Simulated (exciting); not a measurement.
# SnS (Fm-3m) in exciting: a series of runs, part 2 of 2

exciting sodium.

## Step 4: Single point, LDA

File input.xml:

```xml
<input>
  <title>SnS</title>
  <structure speciespath="./" tshift="false">
    <crystal scale="1">
      <basevect>0.000000000000 5.480205761415 5.480205761415</basevect>
      <basevect>5.480205761415 0.000000000000 5.480205761415</basevect>
      <basevect>5.480205761415 5.480205761415 0.000000000000</basevect>
    </crystal>
    <species speciesfile="Sn.xml" rmt="2.3">
      <atom coord="0.500000000000 0.500000000000 0.500000000000"/>
    </species>
    <species speciesfile="S.xml" rmt="1.9">
      <atom coord="0.000000000000 0.000000000000 0.000000000000"/>
    </species>
  </structure>
  <groundstate do="fromscratch" ngridk="8 8 8" rgkmax="7.5" gmaxvr="14" lmaxapw="10" lmaxmat="10" lmaxvr="8" xctype="LDA_PW" stype="Fermi Dirac" swidth="0.00073499" nempty="10" ValenceRelativity="iora*" epsengy="1e-05" epspot="1e-05" maxscl="60" tforce="true" outputlevel="normal"/>
</input>
```

Potentials or basis: all-electron LAPW+lo, shipped species files, valence relativity iora*.

Run with:

```bash
OMP_NUM_THREADS=1 exciting_smp
```

INFO.OUT:

```text
================================================================================
EXCITING SODIUM started
[... 10 lines left out ...]

 Lattice vectors (cartesian) :
      0.0000000000      5.4802057614      5.4802057614
      5.4802057614      0.0000000000      5.4802057614
      5.4802057614      5.4802057614      0.0000000000

 Reciprocal lattice vectors (cartesian) :
     -0.5732618063      0.5732618063      0.5732618063
      0.5732618063     -0.5732618063      0.5732618063
      0.5732618063      0.5732618063     -0.5732618063

 Unit cell volume                           :     329.1702599777
 Brillouin zone volume                      :       0.7535620425

 Species :    1 (Sn)
     parameters loaded from                 :    Sn.xml
     name                                   :    tin
     nuclear charge                         :     -50.00000000
     electronic charge                      :      50.00000000
     atomic mass                            :  216395.09200000
     muffin-tin radius                      :       2.30000000
     # of radial points in muffin-tin       :     400

     atomic positions (lattice) :
       1 :   0.50000000  0.50000000  0.50000000

 Species :    2 (S)
     parameters loaded from                 :    S.xml
     name                                   :    sulphur
     nuclear charge                         :     -16.00000000
     electronic charge                      :      16.00000000
     atomic mass                            :   58452.74216000
     muffin-tin radius                      :       1.90000000
     # of radial points in muffin-tin       :     300

     atomic positions (lattice) :
       1 :   0.00000000  0.00000000  0.00000000

 Total number of atoms per unit cell        :       2

 Spin treatment                             :    spin-unpolarised

 Number of Bravais lattice symmetries       :      48
 Number of crystal symmetries               :      48

 k-point grid                               :       8    8    8
 Total number of k-points                   :      29
 k-point set is reduced with crystal symmetries

 R^MT_min * |G+k|_max (rgkmax)              :       7.50000000
 Species with R^MT_min                      :       2 (S)
 Maximum |G+k| for APW functions            :       3.94736842
 Maximum |G| for potential and density      :      14.00000000

 G-vector grid sizes                        :      36    36    36
 Total number of G-vectors                  :   15353

 Maximum angular momentum used for
     APW functions                          :      10
     computing H and O matrix elements      :      10
     potential and density                  :       8
     inner part of muffin-tin               :       2

 Total nuclear charge                       :     -66.00000000
 Total electronic charge                    :      66.00000000
 Total core charge                          :      40.00000000
 Total valence charge                       :      26.00000000

 Number of empty states                     :      10
 Total number of valence states             :      24

 Maximum Hamiltonian size                   :     381
 Maximum number of plane-waves              :     360
 Total number of local-orbitals             :      21

 Exchange-correlation type                  :       3
     Perdew-Wang, Phys. Rev. B 45, 13244 (1992)

 Smearing scheme                            :    Fermi-Dirac
 Smearing width                             :       0.00073499

 Using multisecant Broyden potential mixing
[... 16 lines left out ...]
+ SCF iteration number :    1                                                  +
++++++++++++++++++++++++++++++++++++++++++++++++++++++++++++++++++++++++++++++++
 Total energy                               :     -6568.99636351
 _______________________________________________________________
 Fermi energy                               :         0.21870738
 Kinetic energy                             :      6899.28181058
 Coulomb energy                             :    -13283.89429428
 Exchange energy                            :      -178.34741733
 Correlation energy                         :        -6.03646248

 DOS at Fermi energy (states/Ha/cell)       :         0.00366982

 Electron charges :
     core                                   :        40.00000000
     core leakage                           :         0.00092581
     valence                                :        26.00000000
     interstitial                           :         5.06163678
     charge in muffin-tin spheres :
                  atom     1    Sn          :        47.19511463
                  atom     2     S          :        13.74324859
     total charge in muffin-tins            :        60.93836322
     total charge                           :        66.00000000

++++++++++++++++++++++++++++++++++++++++++++++++++++++++++++++++++++++++++++++++
+ SCF iteration number :    2                                                  +
++++++++++++++++++++++++++++++++++++++++++++++++++++++++++++++++++++++++++++++++
 Total energy                               :     -6570.74736913
 _______________________________________________________________
 Fermi energy                               :         0.22243020
 Kinetic energy                             :      6897.83268824
 Coulomb energy                             :    -13284.22323789
 Exchange energy                            :      -178.32232992
 Correlation energy                         :        -6.03448956
[... 399 lines left out ...]
 Electron charges :
     core                                   :        40.00000000
     core leakage                           :         0.00092255
     valence                                :        26.00000000
     interstitial                           :         5.19300338
     charge in muffin-tin spheres :
                  atom     1    Sn          :        47.31131127
                  atom     2     S          :        13.49568535
     total charge in muffin-tins            :        60.80699662
     total charge                           :        66.00000000

 Estimated fundamental gap                  :         0.02431941
        valence-band maximum at    5      0.5000  0.0000  0.0000
     conduction-band minimum at   10      0.6250  0.1250  0.0000

 RMS change in effective potential (target) :  0.312048E-08  ( 0.100000E-04)
 Absolute change in total energy   (target) :  0.629761E-06  ( 0.100000E-04)
 Charge distance                   (target) :  0.603704E-09  ( 0.100000E-04)
 Abs. change in max-nonIBS-force   (target) :   0.00000      ( 0.500000E-04)

++++++++++++++++++++++++++++++++++++++++++++++++++++++++++++++++++++++++++++++++
| Convergency criteria checked for the last 2 iterations                       +
| Convergence targets achieved. Performing final SCF iteration                 +
++++++++++++++++++++++++++++++++++++++++++++++++++++++++++++++++++++++++++++++++
 Total energy                               :     -6571.80690590
 _______________________________________________________________
 Fermi energy                               :         0.22190161
 Kinetic energy                             :      6896.97380417
 Coulomb energy                             :    -13284.43322742
 Exchange energy                            :      -178.31380307
 Correlation energy                         :        -6.03367957

 DOS at Fermi energy (states/Ha/cell)       :         0.00001041

 Electron charges :
     core                                   :        40.00000000
     core leakage                           :         0.00092255
     valence                                :        26.00000000
     interstitial                           :         5.19300338
     charge in muffin-tin spheres :
                  atom     1    Sn          :        47.31131127
                  atom     2     S          :        13.49568535
     total charge in muffin-tins            :        60.80699662
     total charge                           :        66.00000000

 Estimated fundamental gap                  :         0.02431941
        valence-band maximum at    5      0.5000  0.0000  0.0000
     conduction-band minimum at   10      0.6250  0.1250  0.0000

++++++++++++++++++++++++++++++++++++++++++++++++++++++++++++++++++++++++++++++++
+ Self-consistent loop stopped                                                 +
++++++++++++++++++++++++++++++++++++++++++++++++++++++++++++++++++++++++++++++++
 STATE.OUT is written

--------------------------------------------------------------------------------
- Writing atomic positions and forces                                          -
--------------------------------------------------------------------------------

 Atomic positions (lattice) :
 atom     1  Sn  :     0.50000000    0.50000000    0.50000000
 atom     2   S  :     0.00000000    0.00000000    0.00000000

 Total atomic forces including IBS (cartesian) :
 atom     1  Sn  :    -0.00000000    0.00000000   -0.00000000
 atom     2   S  :     0.00000000   -0.00000000    0.00000000

 Atomic force components including IBS (cartesian) :
 atom     1  Sn  :     0.00000000    0.00000000   -0.00000000   HF force
                 :     0.00000000    0.00000000   -0.00000000   core correction
                 :    -0.00000000   -0.00000000    0.00000000   IBS correction
 atom     2   S  :    -0.00000000   -0.00000000    0.00000000   HF force
                 :    -0.00000000   -0.00000000    0.00000000   core correction
                 :     0.00000000    0.00000000   -0.00000000   IBS correction

********************************************************************************
[... 7 lines left out ...]
| EXCITING SODIUM stopped                                                      =
================================================================================
```

What came out:

- Free energy: -178827.9761 eV
- Band gap on the k mesh: 0.66 eV, indirect (least direct gap 0.68 eV)
- All electrons inside the program's atomic spheres: Sn 47.31; S 13.50 (radii Sn 2.3, S 1.9 bohr)

Caveat: spin-orbit coupling is left out, which moves the levels of the heavy elements.

## Step 5: The runs side by side

```csv
level,smearing,outputlevel,gap on the mesh (eV)
PBE,gaussian 0.02 eV,low,0.63
PBEsol,gaussian 0.1 eV,normal,0.66
LDA,fermi-dirac 0.02 eV,normal,0.66
```

Alike in all rows: task single point; potentials or basis all-electron LAPW+lo, shipped species files, valence relativity iora*; no spin polarisation; cell as given; k mesh 8 × 8 × 8; rgkmax 7.5.

On the cell as given the gap runs from 0.63 eV (PBE) to 0.66 eV (PBEsol).

Caveats: spin-orbit coupling is left out, which moves the levels of the heavy elements.

Compare energies only between runs with the same functional and basis.
